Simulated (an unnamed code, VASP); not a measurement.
This is a calculation of BAs for VASP 6.6.1.

INCAR

```
SYSTEM = BAs
PREC = Accurate ; ENCUT = 520
EDIFF = 1E-6 ; ISMEAR = 0
SIGMA = 0.011 ; LREAL = .False.
LASPH = .True. ; NELM = 60
ALGO = Fast ; ISIF = 2
LWAVE = .False. ; LCHARG = .False.
GGA = PE ; NBANDS = 11
```

File KPOINTS:

```
Automatic mesh
0
Gamma
  10 10 10
  0 0 0
```

The input POSCAR:

```
BAs
1.0
    0.0000000000      2.3885000000      2.3885000000
    2.3885000000      0.0000000000      2.3885000000
    2.3885000000      2.3885000000      0.0000000000
As B
1 1
Direct
    0.7500000000      0.7500000000      0.7500000000
    0.0000000000      0.0000000000      0.0000000000
```

Potentials or basis: VASP PAW PBE potentials, release 64 (As, B).

Command:

```bash
$ cat potpaw_PBE.64/As/POTCAR potpaw_PBE.64/B/POTCAR > POTCAR
$ mpirun -np 1 vasp_std > vasp.out
```

**Question.** Translate it to the unnamed code. Potentials there: unnamed-code PAW.

**Answer.** As run (the cutoff follows the program's own potentials):

File input.yaml:

```yaml
crystal:
  lattice:
    - [0.0, 2.3885, 2.3885]
    - [2.3885, 0.0, 2.3885]
    - [2.3885, 2.3885, 0.0]
  atoms:
    - { symbol: As, position: [0.75, 0.75, 0.75] }
    - { symbol: B, position: [0.0, 0.0, 0.0] }
hamiltonian:
  xc: pbe
  pseudopotentials: { kind: paw }
kpoints:
  mp_grid: { grid: [10, 10, 10] }
scf:
  occupations: { method: gaussian, width: 0.011 }
output:
  forces: true
  stress: true
  eigenvalues: true
```

Potentials or basis: unnamed-code PAW.

The run is started by

```sh
$ dft run input.yaml --threads 2 --pin off --max-ram 5632MiB --backend cpu --events-out ev --progress --plain --runs-dir out
```

Both were run:

|  | VASP | unnamed code | unnamed code less VASP |
| --- | --- | --- | --- |
| gap on the k mesh at the Fermi level (eV) | 1.18 | 1.18 | +0.009 |
| least direct gap on the mesh (eV) | 3.28 | 3.28 | +0.004 |
| pressure (GPa) | 3.4 | 2.8 | -0.66 |

The two sets of potentials don't hold the same shells in valence.

A k mesh can miss the band edges.

Run times:

|  | VASP | unnamed code |
| --- | --- | --- |
| wall time | not given | 0.85 s |
| run on | 1 core | 2 threads |
| processor | Intel Xeon Platinum 8488C (Sapphire Rapids) | Intel Xeon Platinum 8375C (Ice Lake) |
| launch command | `mpirun -np 1 vasp_std > vasp.out` | `dft run input.yaml --threads 2 --pin off --max-ram 5632MiB --backend cpu --events-out ev --progress --plain --runs-dir out` |

Each run was timed once on a host shared with other jobs, which can slow it. A run may also have computed things that aren't shown. The unnamed code was a development build.
